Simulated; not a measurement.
Method: DFT PBE, scalar-relativistic, plane waves, PAW. All cells share a 420 eV cutoff and Γ-centred k meshes spaced about 0.3 Å⁻¹ or finer (0.25 for metals, 2π included). No spin polarisation.

Relaxed structures of BaGe, with energies over the first row. Coordination counts Ge atoms around Ba (those within 1.25 times the shortest such distance or 1.15 times the sum of covalent radii, 1.27 where that leaves under three).

| # | form | sites | V (Å³/atom) | coordination | ΔE (meV/atom) |
| --- | --- | --- | --- | --- | --- |
| 1 | CrB type, Cmcm | Ba 4c; Ge 4c | 33.6 | Ba 7 | 0 |
| 2 | P6_3/mmc | Ba 4f; Ge 2c, 2b | 40.9 | Ba 6 | 207 |

A further structure, relaxed alike:

```
Ba Ge
1.0
     5.72140    0.00000    0.00000
     0.00000   11.32294    0.00000
     0.00000    0.00000    3.90531
Ba Ge
4 4
Direct
  0.84852 0.35564 0.50000
  0.15148 0.64436 0.50000
  0.34852 0.14436 0.50000
  0.65148 0.85564 0.50000
  0.36444 0.41196 0.00000
  0.63557 0.58804 0.00000
  0.86443 0.08804 0.00000
  0.13556 0.91196 0.00000
```

Question: Where does it fall in the ranking, and at what energy?

Answer: It falls between rows 1 and 2, 121 meV/atom above row 1, with space group Pbam (No. 55) and 31.6 Å³/atom. Counting Ge atoms around Ba, this cell has Ba 8 and row 1 has Ba 7. This cell holds Ge–Ge pairs (shortest 2.53 Å); in row 1 the shortest Ge–Ge distance is 2.68 Å, near bonding range too. Ba is surrounded by 8 Ge at 3.45–3.61 Å and 5 Ba at 3.70–3.91 Å; Ge has 1 Ge at 2.53 Å and 8 Ba at 3.45–3.61 Å.

With atoms moved at random, row 1 came back. Row 2 and the further cell had no clear such test and can be saddle points. Row 1 has the structure into which a cell as deposited in COD relaxes.

Wall-clock times, where recorded: PBE cell relaxation (5 runs, 4 to 8 atoms), 36 s to 3.1 min each on one thread; PBE phonon run, 4.2 min on 3 threads. They ran on AMD EPYC 9R45 (Zen 5). Launch command of the longest: `dft run input.yaml --threads 3 --pin off --max-ram 7680MiB --backend cpu --events-out ev --progress --plain --runs-dir out`. This isn't a like-for-like benchmark. The hosts were shared, and the program was a development build.
